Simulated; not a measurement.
An input:

```yaml
crystal:
  lattice:
    - [0.0, 1.96155, 1.96155]
    - [1.96155, 0.0, 1.96155]
    - [1.96155, 1.96155, 0.0]
  atoms:
    - { symbol: Pt, position: [0.0, 0.0, 0.0], spin: 1.0 }
hamiltonian:
  xc: revpbe
  pseudopotentials:
    kind: paw
    paw:
      Pt: "pseudopotentials/Pt.paw"
basis:
  ecutwfc: 420
  fft_grid_basis: typed
kpoints:
  mp_grid: { grid: [14, 14, 14], shift: [0, 0, 0] }
magnetization:
  spin_polarized: true
scf:
  occupations: { method: fermi_dirac, width: 0.05 }
relax:
  max_steps: 60
  f_tol: 0.01
  cell: {}
```

and its output:

```
Engine: dft, aarch64-unknown-linux-gnu
Pseudopotentials: kind: paw
Pseudopotential: Pt, paw, valence charge 18, recommended cutoff 420 eV (normal) 
Functional definition: revPBE
  parameter kappa = 1.245
  parameter beta = 0.06672455060314922
  exchange = pbe_x(kappa = kappa, mu = beta*pi^2/3)
  correlation = pbe_c(beta = beta)
Crystal: 1 atoms, lattice volume = 15.095 Å³
Basis set: ecut = 420 eV, 283 PW (Γ), exchange–correlation on 40×40×40 points (8 copies of the dense FFT grid, shifted against one another)
Bands: 14, of which v1, the nominal top of the filled ones, is band 9 counted from 1 (8 counted from 0)
Symmetry: 48 space group operations
Space group: Fm-3m (ITA 225), of the structure as read, at distance tolerance 2.5e-5 Å
Magnetic group: BNS 225.116 (UNI 1618), of the structure as read, at distance tolerance 2.5e-5 Å
k-points: 104 of 2744
Non-local potential: Pt, projectors of the file, l = 0: 3, l = 1: 2, l = 2: 2, l = 3: 1
PAW form: soft (Blöchl's): semilocal exchange-correlation on the pseudo side does not see the compensation charge
PAW frozen core: Pt, regenerated for the run's functional, and the local potential with it (the file was generated under x = pbe(κ = 0.804, μ = 0.2195149727645171), c = pbe(β = 0.06672455060314922))
PAW one-centre angular grid: Pt, 590 points (default); XC on 64 Gauss nodes
Initial density: superposition of atomic densities (chi_scale 0.1, normalization cell)
Starting moments: Σ|m| = 1 μB on 1 of 1 site
Initial wavefunctions: pseudopotential atomic-orbital guess
Functional: x = revpbe(κ = 1.245, μ = 0.2195149727645171), c = pbe(β = 0.06672455060314922)
SCF iter   1: F=—  HF=-12532.816589 eV  |F-HF|=—  |Δ(HF+E_count)|=         —  Δρ=4.17e-2 (↑4.17e-2 ↓3.52e-2)  dr2=7.19e-1  dr2_m=3.17e-2  M=0.594 μB ∫|m|=0.608 μB  β_m=0.30  ethr=3.10e-3  ⟨swp⟩=4.9  Hψ=15176  notcnv=0
Mixer restart at iter 1: flushing history
SCF iter   2: F=—  HF=-12532.780767 eV  |F-HF|=—  |Δ(HF+E_count)|=   3.58e-2  Δρ=3.18e-2 (↑3.18e-2 ↓2.56e-2)  dr2=3.85e-1  dr2_m=2.08e-2  M=0.554 μB ∫|m|=0.576 μB  β_m=0.65  ethr=3.10e-3  ⟨swp⟩=1.8  Hψ=5038  notcnv=0  defer=26
SCF iter   3: F=—  HF=-12532.781696 eV  |F-HF|=—  |Δ(HF+E_count)|=   9.28e-4  Δρ=5.84e-3 (↑5.68e-3 ↓5.84e-3)  dr2=1.84e-3  dr2_m=3.38e-3  M=0.413 μB ∫|m|=0.452 μB  β_m=0.82  ethr=2.14e-3  ⟨swp⟩=2.1  Hψ=4798  notcnv=0  defer=96
SCF iter   4: F=—  HF=-12532.810979 eV  |F-HF|=—  |Δ(HF+E_count)|=         —  Δρ=1.72e-2 (↑1.72e-2 ↓1.60e-2)  dr2=2.96e-4  dr2_m=3.79e-2  M=0.150 μB ∫|m|=0.173 μB  β_m=0.82  ethr=1.02e-5  ⟨swp⟩=2.3  Hψ=6164  notcnv=0  defer=101
Mixer restart at iter 4: flushing history
...
SCF iter   4: F=—  HF=-12532.833690 eV  |F-HF|=—  |Δ(HF+E_count)|=   3.23e-7  Δρ=1.88e-6 (↑1.88e-6 ↓1.77e-6)  dr2=2.17e-9  dr2_m=6.61e-13  M=-0.000 μB ∫|m|=0.000 μB  β_m=0.85  ethr=2.41e-10  ⟨swp⟩=2.0  Hψ=3956  notcnv=0
SCF iter   5: F=—  HF=-12532.833690 eV  |F-HF|=—  |Δ(HF+E_count)|=   1.31e-8  Δρ=7.95e-7 (↑7.95e-7 ↓7.50e-7)  dr2=3.87e-10  dr2_m=1.08e-13  M=-0.000 μB ∫|m|=0.000 μB  β_m=0.93  ethr=1.21e-11  ⟨swp⟩=2.2  Hψ=4225  notcnv=0
SCF iter   6: F=—  HF=-12532.833690 eV  |F-HF|=—  |Δ(HF+E_count)|=   2.36e-9  Δρ=5.85e-8 (↑4.22e-8 ↓5.85e-8)  dr2=1.29e-12  dr2_m=2.20e-14  M=-0.000 μB ∫|m|=0.000 μB  β_m=0.96  ethr=2.15e-12  ⟨swp⟩=2.0  Hψ=4637  notcnv=0
SCF iter   7: F=-12532.833690 eV  HF=-12532.833690 eV  |F-HF|=0.00e0  |Δ(HF+E_count)|=  9.09e-12  Δρ=2.24e-8 (↑2.24e-8 ↓1.79e-8)  dr2=2.57e-13  dr2_m=9.54e-16  M=-0.000 μB ∫|m|=0.000 μB  ethr=1.00e-12  ⟨swp⟩=3.0  Hψ=10093  notcnv=0
the starting moments were not kept: the SCF closed with an absolute magnetisation of 1.4e-7 μB, where they sum to 1 μB in size (1 site). That is at most 0.1 of that sum. Measured as dr2_m measures the in/out step, that magnetisation stands 1.1e-14 eV from none, at or under the dr2_threshold of 1.0e-11 eV: it is no larger than a step whose dr2_m would equal this threshold.
SCF 5 converged in 7 iterations: F = -12532.833690 eV  dr2 = 2.57e-13
relax step   5: F+E_penalty+E_count = -12532.83369016 eV  Δ(F+E_penalty+E_count) = -3.220e-4 eV  max|allowed force component| = 0.000e0 eV/Å  Δτ_max = 0.0000 Å  P = -0.005 GPa  Ω = 15.828 Å³  stress off target by 5.32e-3 GPa  SCF on the basis re-selected at this cell (its energy is not comparable with the rows above)  (7 SCF iters)
basis re-selected at this cell: Δ(F+E_penalty+E_count) = -3.220e-4 eV, ΔP = -0.023 GPa vs the last step (what re-selecting the basis moved, of the pressure what is left beyond the Pulay correction that the steps carried, after the strain that the cell walked since its last selection, with what the two solves' SCF thresholds leave and, on support functions, any second-order correction that the steps lacked; it is no measure of the basis error at this ecutwfc). This SCF's stress stands 5.32e-3 GPa from its target on what of the cell is left free (relax.cell.stress_tol is 5.00e-2 GPa) and its largest allowed force component is 0.00e0 eV/Å (relax.f_tol is 1.00e-2 eV/Å): within both
SCF converged after 7 iterations
Magnetization: -0.0000 μB (9.0000 up, 9.0000 down)
Absolute magnetization: 0.0000 μB (∫|ρ↑−ρ↓|, with the PAW one-centre terms)
Spin contamination: 0.0000 ħ² per cell (⟨S²⟩ above its minimum at these occupations)
Per-site moments (μB) at R_I (Å): [(-1.3905078721360552e-7, 1.1625392432374573)]
Free energy (F): -12532.833690 eV
Harris-Foulkes:  -12532.833690 eV  (|F-HF|=0.00e0)
Internal energy: -12532.818596 eV  (E = F + TS)
E sigma→0 (E₀):  -12532.826143 eV
Entropy (-TS):   -0.015094 eV (-15.094 meV/atom)
Fermi energy:    21.980343 eV
--- Per-component energies (eV) ---
  E_band       = -149.469299
  E_kinetic    = 636.681350
  E_local      = -1524.832021  (includes V_loc(G=0)·N_el)
  E_nonlocal   = 199.348573
  E_hartree    = 564.652932
  E_xc         = -261.625881
  E_vxc        = -302.331173  (∫ρ·V_xc dr)
  E_paw        = -9463.561088  (= ΣΔE_a)
  E_vpaw       = -287.642075  (= ΣTr[D̂ρ^β])
  E_aug_tail   = 0.000206  (compensation charges beyond the density's cutoff)
  E_ewald      = -2683.455654
  E_core_change = -0.027013  (= ΣΔE_core)
  E_smearing   = -0.015094  (= −TS)
  E_closure    = 0.000000  (closes the sum)
  Σ components = -12532.833690   (vs F -12532.833690, Δ=0.00e0)
--- Forces (eV/Å), atoms counted from 1 ---
  atom   1  Pt    -0.00000000    -0.00000000     0.00000000
  max |Σ_I F_I| component: 2.05e-32 eV/Å
--- Stress (GPa, compression-positive) ---
       -0.005319      -0.000000      -0.000000
       -0.000000      -0.005319      -0.000000
       -0.000000      -0.000000      -0.005319
  P = ⅓ Tr σ = -0.0053 GPa (-0.053 kbar)
--- Relaxed structure (4 steps of the walk, 3 accepted, 1 SCFs on fresh bases) ---
  F+E_penalty+E_count = -12532.83369016 eV   max|allowed force component| = 0.000e0 eV/Å   (the final SCF, on the basis selected at the relaxed cell)
  cell:  # Å, volume = 15.8284 Å³
    - [-4.458450529765395e-34, 1.9928227449422624, 1.9928227449422624]
    - [1.9928227449422629, -1.3375351576533383e-34, 1.9928227449422624]
    - [1.9928227449422629, 1.9928227449422624, 2.993531069326159e-34]
  atoms:
    - { symbol: Pt, position: [0.0, 0.0, 0.0] }
```

Cost: the revPBE relaxation behind this needed 4 s (wall time) on 4 threads (processor not recorded). The program was a development build.
